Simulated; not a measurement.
# CuO (Tenorite) (C2/c): a series of runs

The runs below take CuO (Tenorite) through single point, with PBEsol.

Everything below comes from runs of the program. Logs are shortened: lines on timing, memory, paths and dates and some standing lists are left out, and cuts for length are marked.

## 1. The structure

Symmetry: C2/c, No. 15, monoclinic system. The conventional cell has a = 4.684 Å, b = 3.423 Å, c = 5.129 Å, α = 90.00°, β = 99.54°, γ = 90.00°. Around Cu (site symmetry -1) lie 4 O at 1.95 to 1.96 Å. O (site symmetry 2) is surrounded by 4 Cu at 1.95 to 1.96 Å.

## 2. Single point, PBEsol, 9.53 Å³/atom (volume scaled by 0.94)

Contents of input.yaml:

```yaml
crystal:
  lattice:
    - [2.2940437287, -1.6763657078, 0.0]
    - [2.2940437287, 1.6763657078, 0.0]
    - [-0.8326750593, 0.0, 4.9546185987]
  atoms:
    - { symbol: Cu, position: [0.5, 0.0, 0.5] }
    - { symbol: Cu, position: [0.0, 0.5, 0.0] }
    - { symbol: O, position: [0.4184, 0.5816, 0.75] }
    - { symbol: O, position: [0.5816, 0.4184, 0.25] }
kpoints:
  mp_grid: { grid: [10, 10, 5] }
scf:
  occupations: { method: fermi_dirac, width: 0.05 }
hamiltonian:
  xc: pbesol
  pseudopotentials: { kind: all_electron, lapw: { basis_error: 0.001 } }
output:
  forces: true
  stress: true
  eigenvalues: true
```

Potentials or basis: all-electron LAPW, scalar-relativistic.

Launch:

```bash
$ dft run input.yaml --threads 2 --pin off --max-ram 8192MiB --backend cpu --events-out ev --progress --plain --runs-dir out
```

Log:

```text
Warning: RAYON_NUM_THREADS=2 ignored (pool sized by the plan → 2); use --threads N
LAPW: plane waves up to 10.977 Å⁻¹, error target 1.0e-3 eV per atom; small_component_spin mean_spin; O in spheres of 0.856 Å, 8 of its electrons in bands, Dirac shells []; Cu in spheres of 1.055 Å, 19 of its electrons in bands, Dirac shells [] (how accurate: hamiltonian.pseudopotentials.lapw.basis_error, Limitations)
Engine: dft, aarch64-unknown-linux-gnu
Pseudopotentials: kind: all_electron
Pseudopotential: Cu, LAPW, valence charge 19, lapw/all_electron/scalar/gaussian/Cu, Koelling and Harmon's equation, gaussian nucleus
Pseudopotential: O, LAPW, valence charge 8, lapw/all_electron/scalar/gaussian/O, Koelling and Harmon's equation, gaussian nucleus
Functional definition: PBEsol
  exchange = pbesol_x
  correlation = pbesol_c
Crystal: 4 atoms, lattice volume = 38.108 Å³
Basis set: ecut = 459.08728874843086 eV, 845 PW (Γ), exchange–correlation at level 2
Bands: 33, of which v1, the nominal top of the filled ones, is band 27 counted from 1 (26 counted from 0)
Symmetry: 4 space group operations
Space group: C2/c (ITA 15), of the structure as read, at distance tolerance 3.4e-5 Å
k-points: 141 of 500
Non-local potential: Cu, projectors of the file, none
Non-local potential: O, projectors of the file, none
Initial density: superposition of atomic densities (chi_scale 0.1, normalization cell, long waves kept (reshape's long-wave potential 0.00 eV rms))
Initial wavefunctions: plane waves of lowest kinetic energy (no species holds an atomic orbital)
Functional: x = pbesol(κ = 0.804, μ = 0.12345679012345678), c = pbesol(β = 0.046)
iter 1 solved again at ethr=2.07e-2 eV; its pass at ethr=1.00e-1 eV (dr2=1.12e1 eV) is discarded
SCF iter   1: F=—  HF=-94082.449187 eV  |F-HF|=—  |Δ(HF+E_count)|=         —  Δρ=1.66e-1  dr2=1.12e1  ethr=2.07e-2  ⟨swp⟩=2.0  Hψ=30289  notcnv=0
preconditioner: auto → Kerker (q_TF=auto, 2.891 Å⁻¹)  [metal: Δε(μ)=0.006 eV  Ē_g=12.372 eV  σ=0.050 eV  W_gap=0.03  n_scr=20 (ndim 8)  ℏωp=35.1 eV  f_vac=0.000  D(μ)=3.75/eV (n_scr^D=42)]
SCF iter   2: F=—  HF=-94082.667174 eV  |F-HF|=—  |Δ(HF+E_count)|=   2.18e-1  Δρ=8.67e-2  dr2=2.27e0  ethr=2.07e-2  ⟨swp⟩=2.9  Hψ=14278  notcnv=0
SCF iter   3: F=—  HF=-94076.707534 eV  |F-HF|=—  |Δ(HF+E_count)|=    5.96e0  Δρ=3.45e-2  dr2=5.74e-1  ethr=4.21e-3  ⟨swp⟩=3.0  Hψ=15250  notcnv=0
SCF iter   4: F=—  HF=-94076.556205 eV  |F-HF|=—  |Δ(HF+E_count)|=         —  Δρ=1.63e-2  dr2=1.33e-1  ethr=1.06e-3  ⟨swp⟩=2.0  Hψ=14241  notcnv=0
the basis was enlarged: its passes take 687.9 KiB over the memory plan, 2 of 2 planned eigensolver slots
iter 5 solved again at ethr=1.07e-5 eV; its pass at ethr=2.47e-4 eV (dr2=5.80e-3 eV) is discarded
SCF iter   5: F=—  HF=-94076.534397 eV  |F-HF|=—  |Δ(HF+E_count)|=   2.18e-2  Δρ=4.43e-3  dr2=5.79e-3  ethr=1.07e-5  ⟨swp⟩=2.0  Hψ=23741  notcnv=0
SCF iter   6: F=—  HF=-94076.532855 eV  |F-HF|=—  |Δ(HF+E_count)|=   1.54e-3  Δρ=1.48e-3  dr2=4.83e-4  ethr=1.07e-5  ⟨swp⟩=2.0  Hψ=13478  notcnv=0
SCF iter   7: F=—  HF=-94076.532808 eV  |F-HF|=—  |Δ(HF+E_count)|=   4.65e-5  Δρ=4.98e-4  dr2=1.15e-4  ethr=8.94e-7  ⟨swp⟩=2.0  Hψ=13478  notcnv=0
SCF iter   8: F=—  HF=-94076.532797 eV  |F-HF|=—  |Δ(HF+E_count)|=   1.09e-5  Δρ=1.63e-4  dr2=1.12e-5  ethr=2.13e-7  ⟨swp⟩=2.0  Hψ=13478  notcnv=0
SCF iter   9: F=—  HF=-94076.532798 eV  |F-HF|=—  |Δ(HF+E_count)|=   2.62e-7  Δρ=5.75e-5  dr2=1.38e-6  ethr=2.07e-8  ⟨swp⟩=2.0  Hψ=13480  notcnv=0
SCF iter  10: F=-94076.532797 eV  HF=-94076.532797 eV  |F-HF|=5.23e-8  |Δ(HF+E_count)|=   3.56e-7  Δρ=1.12e-5  dr2=4.60e-8  ethr=2.56e-9  ⟨swp⟩=2.0  Hψ=13479  notcnv=0
SCF 1 converged in 10 iterations: F = -94076.532797 eV  dr2 = 4.60e-8
SCF converged after 10 iterations
Free energy (F): -94076.532797 eV
Harris-Foulkes:  -94076.532797 eV  (|F-HF|=5.23e-8)
Internal energy: -94076.514420 eV  (E = F + TS)
E sigma→0 (E₀):  -94076.523608 eV
Entropy (-TS):   -0.018377 eV (-4.594 meV/atom)
Fermi energy:    13.317050 eV
--- Per-component energies (eV) ---
  E_band       = -2779.691402
  E_kinetic    = 95611.654600
  E_xc         = -4057.348289
  E_electrostatic = -185630.820730  (all electrons and nuclei)
  E_smearing   = -0.018377  (= −TS)
  E_closure    = 0.000000  (closes the sum)
  E_atoms      = -94055.158867  (free atoms, spherical and without spin; not in F)
  Σ components = -94076.532797   (vs F -94076.532797, Δ=0.00e0)
  Basis errors (estimates in eV, not in F): energy 4.2e-4 per atom: plane waves 3.9e-4 (2.3e-4 summed), levels above the bands 6.7e-111, relativity 5.4e-8, radial functions 3.2e-5, core shells 1.1e-8; eigenvalues (radial functions only) 1.1e-5; not estimated: angular momenta, meshes, grids; target (lapw.basis_error) 1.0e-3; muffin-tin radii O 0.856 Å, Cu 1.055 Å
--- Forces (eV/Å), atoms counted from 1 ---
  atom   1  Cu     0.00000000    -0.00000000     0.00000000
  atom   2  Cu     0.00000000     0.00000000     0.00000000
  atom   3  O      0.00000000    -0.15016145     0.00000000
  atom   4  O      0.00000000     0.15016145     0.00000000
  max |Σ_I F_I| component: 4.73e-30 eV/Å
--- Stress (GPa, compression-positive) ---
        9.736102       0.000000      -2.224819
        0.000000       9.410996       0.000000
       -2.224819       0.000000       9.940001
  P = ⅓ Tr σ = 9.6957 GPa (96.957 kbar)
--- Band table (eV; the first three rows and the last of 141) ---
  k-point 0: bands = ["-491.7948", "-491.7948", "-99.1720", "-99.1710", "-56.8511", "-56.8507", "-56.8190", "-56.8071", "-56.4415", "-56.4408", "-7.2251", "-5.6764", "4.3810", "7.2033", "7.6248", "9.6408", "9.8454", "9.8681", "9.9027", "10.0476", "10.3273", "10.4411", "10.6963", "10.8957", "10.9574", "11.5321", "13.5329", "14.3259", "15.1715", "19.2221", "21.7524", "26.7661", "29.1830"]
  k-point 1: bands = ["-491.7948", "-491.7948", "-99.1719", "-99.1711", "-56.8510", "-56.8507", "-56.8179", "-56.8083", "-56.4415", "-56.4409", "-7.1029", "-5.8592", "4.8021", "7.2923", "7.6604", "9.0065", "9.2775", "9.3351", "10.0475", "10.2433", "10.5496", "10.5876", "10.8068", "11.0251", "11.2189", "11.4089", "13.4864", "14.1528", "15.7060", "18.7852", "22.4926", "26.7958", "28.6011"]
  k-point 2: bands = ["-491.7948", "-491.7948", "-99.1716", "-99.1713", "-56.8508", "-56.8507", "-56.8150", "-56.8113", "-56.4413", "-56.4411", "-6.7629", "-6.2933", "5.9264", "7.4267", "7.5174", "7.7220", "8.8605", "8.9228", "10.2168", "10.3198", "10.6419", "10.7423", "10.7824", "11.0421", "11.5097", "11.6359", "13.4423", "13.7410", "16.8092", "17.8994", "24.1403", "26.0489", "27.6623"]
  k-point 140: bands = ["-491.7948", "-491.7948", "-99.1696", "-99.1694", "-56.8690", "-56.8673", "-56.8136", "-56.8111", "-56.4529", "-56.4517", "-5.5996", "-5.4865", "5.7991", "6.3531", "7.0695", "7.1888", "7.6099", "8.0171", "10.1565", "10.4912", "10.8782", "10.9043", "11.4023", "11.4233", "11.8531", "11.9680", "12.5992", "13.2858", "17.7062", "18.9613", "22.1557", "22.9644", "26.2259"]
```

It took 42 s on 2 threads of Arm Neoverse V2, shared host; peak memory 0.95 GiB.

Results:

```
Free energy            : -94076.5328 eV
Pressure               : 9.7 GPa
Largest force          : 0.150 eV/Å
Band gap on the k mesh : none (metal or under the smearing width)
```

Caveat: the run has no spin polarisation; semilocal functionals often make such compounds metallic where correlation or magnetic order opens a gap, which also shifts bond lengths.

## 3. Single point, PBEsol, 9.73 Å³/atom (volume scaled by 0.96)

Changes to input.yaml since step 2:

```diff
@@ -2,5 +2,5 @@
   lattice:
-    - [2.2940437287, -1.6763657078, 0.0]
-    - [2.2940437287, 1.6763657078, 0.0]
-    - [-0.8326750593, 0.0, 4.9546185987]
+    - [2.3101994985, -1.6881714891, 0.0]
+    - [2.3101994985, 1.6881714891, 0.0]
+    - [-0.8385391614, 0.0, 4.9895114286]
   atoms:
```

Potentials or basis: all-electron LAPW, scalar-relativistic.

Launch:

```bash
$ dft run input.yaml --threads 2 --pin off --max-ram 8192MiB --backend cpu --events-out ev --progress --plain --runs-dir out
```

Wall time 41 s (2 threads of Arm Neoverse V2, shared host); peak memory 0.95 GiB.

Results (log left out):

| Property | Result |
| --- | --- |
| Free energy | -94076.5699 eV |
| Pressure | 5.1 GPa |
| Largest force | 0.226 eV/Å |
| Band gap on the k mesh | none (metal or under the smearing width) |

Caveat: the run has no spin polarisation; semilocal functionals often make such compounds metallic where correlation or magnetic order opens a gap, which also shifts bond lengths.

## 4. Single point, PBEsol, 9.93 Å³/atom (volume scaled by 0.98)

Changes to input.yaml since step 3:

```diff
@@ -2,5 +2,5 @@
   lattice:
-    - [2.3101994985, -1.6881714891, 0.0]
-    - [2.3101994985, 1.6881714891, 0.0]
-    - [-0.8385391614, 0.0, 4.9895114286]
+    - [2.3261324123, -1.699814419, 0.0]
+    - [2.3261324123, 1.699814419, 0.0]
+    - [-0.8443223728, 0.0, 5.0239229397]
   atoms:
```

Launch:

```bash
$ dft run input.yaml --threads 2 --pin off --max-ram 8192MiB --backend cpu --events-out ev --progress --plain --runs-dir out
```

Run time: 39 s. Hardware: 2 threads of Arm Neoverse V2, shared host; peak memory 0.94 GiB.

Results (log left out):

- Free energy: -94076.5849 eV
- Pressure: 0.9 GPa
- Largest force: 0.295 eV/Å
- Band gap on the k mesh: none (metal or under the smearing width)

Caveat: the run has no spin polarisation; semilocal functionals often make such compounds metallic where correlation or magnetic order opens a gap, which also shifts bond lengths.

## 5. Single point, PBEsol, 10.13 Å³/atom

Changes to input.yaml since step 4:

```diff
@@ -2,5 +2,5 @@
   lattice:
-    - [2.3261324123, -1.699814419, 0.0]
-    - [2.3261324123, 1.699814419, 0.0]
-    - [-0.8443223728, 0.0, 5.0239229397]
+    - [2.34185, -1.7113, 0.0]
+    - [2.34185, 1.7113, 0.0]
+    - [-0.8500274268, 0.0, 5.0578693947]
   atoms:
```

Launch:

```bash
$ dft run input.yaml --threads 2 --pin off --max-ram 8192MiB --backend cpu --events-out ev --progress --plain --runs-dir out
```

Wall time 41 s (2 threads of Arm Neoverse V2, shared host); peak memory 0.94 GiB.

It converged, with:

```
Free energy            : -94076.5801 eV
Pressure               : -2.7 GPa
Largest force          : 0.358 eV/Å
Band gap on the k mesh : none (metal or under the smearing width)
```

Caveat: the run has no spin polarisation; semilocal functionals often make such compounds metallic where correlation or magnetic order opens a gap, which also shifts bond lengths.

## 6. Single point, PBEsol, 10.34 Å³/atom (volume scaled by 1.02)

Changes to input.yaml since step 5:

```diff
@@ -2,5 +2,5 @@
   lattice:
-    - [2.34185, -1.7113, 0.0]
-    - [2.34185, 1.7113, 0.0]
-    - [-0.8500274268, 0.0, 5.0578693947]
+    - [2.3573593924, -1.7226334429, 0.0]
+    - [2.3573593924, 1.7226334429, 0.0]
+    - [-0.8556569116, 0.0, 5.0913661947]
   atoms:
```

Potentials or basis: all-electron LAPW, scalar-relativistic.

Launch:

```bash
$ dft run input.yaml --threads 2 --pin off --max-ram 8192MiB --backend cpu --events-out ev --progress --plain --runs-dir out
```

Run time: 41 s. Hardware: 2 threads of Arm Neoverse V2, shared host; peak memory 0.95 GiB.

Results (log left out):

```
Free energy            : -94076.5578 eV
Pressure               : -6.0 GPa
Largest force          : 0.416 eV/Å
Band gap on the k mesh : none (metal or under the smearing width)
```

Caveat: the run has no spin polarisation; semilocal functionals often make such compounds metallic where correlation or magnetic order opens a gap, which also shifts bond lengths.

## 7. Single point, PBEsol, 10.54 Å³/atom (volume scaled by 1.04)

Changes to input.yaml since step 6:

```diff
@@ -2,5 +2,5 @@
   lattice:
-    - [2.3573593924, -1.7226334429, 0.0]
-    - [2.3573593924, 1.7226334429, 0.0]
-    - [-0.8556569116, 0.0, 5.0913661947]
+    - [2.3726673498, -1.7338196878, 0.0]
+    - [2.3726673498, 1.7338196878, 0.0]
+    - [-0.861213281, 0.0, 5.1244279405]
   atoms:
```

Launch:

```bash
$ dft run input.yaml --threads 2 --pin off --max-ram 8192MiB --backend cpu --events-out ev --progress --plain --runs-dir out
```

Run time: 45 s. Hardware: 2 threads of Arm Neoverse V2, shared host; peak memory 0.95 GiB.

It converged, with:

```
Free energy            : -94076.5198 eV
Pressure               : -8.9 GPa
Largest force          : 0.469 eV/Å
Band gap on the k mesh : none (metal or under the smearing width)
```

Caveat: the run has no spin polarisation; semilocal functionals often make such compounds metallic where correlation or magnetic order opens a gap, which also shifts bond lengths.

## 8. Single point, PBEsol, 10.74 Å³/atom (volume scaled by 1.06)

Changes to input.yaml since step 7:

```diff
@@ -2,5 +2,5 @@
   lattice:
-    - [2.3726673498, -1.7338196878, 0.0]
-    - [2.3726673498, 1.7338196878, 0.0]
-    - [-0.861213281, 0.0, 5.1244279405]
+    - [2.3877802882, -1.744863423, 0.0]
+    - [2.3877802882, 1.744863423, 0.0]
+    - [-0.8666988638, 0.0, 5.157068489]
   atoms:
```

Launch:

```bash
$ dft run input.yaml --threads 2 --pin off --max-ram 8192MiB --backend cpu --events-out ev --progress --plain --runs-dir out
```

Wall time 42 s (2 threads of Arm Neoverse V2, shared host); peak memory 0.95 GiB.

The run converged. Its results:

```
Free energy            : -94076.4678 eV
Pressure               : -11.5 GPa
Largest force          : 0.518 eV/Å
Band gap on the k mesh : none (metal or under the smearing width)
```

Caveat: the run has no spin polarisation; semilocal functionals often make such compounds metallic where correlation or magnetic order opens a gap, which also shifts bond lengths.

## 9. The reference run

An earlier run on the cell as given: functional PBEsol; potentials or basis all-electron LAPW, scalar-relativistic; cutoff 439 eV (chosen from the basis error); basis error allowed 0.001 eV/atom; k mesh 10 × 10 × 5; occupations fermi-dirac, width 0.05 eV; no spin polarisation.

- Pressure: -2.7 GPa
- Largest force: 0.358 eV/Å
- Band gap on the k mesh: none (metal or under the smearing width)
- Loewdin charges: Cu +1.01; O -0.89 e
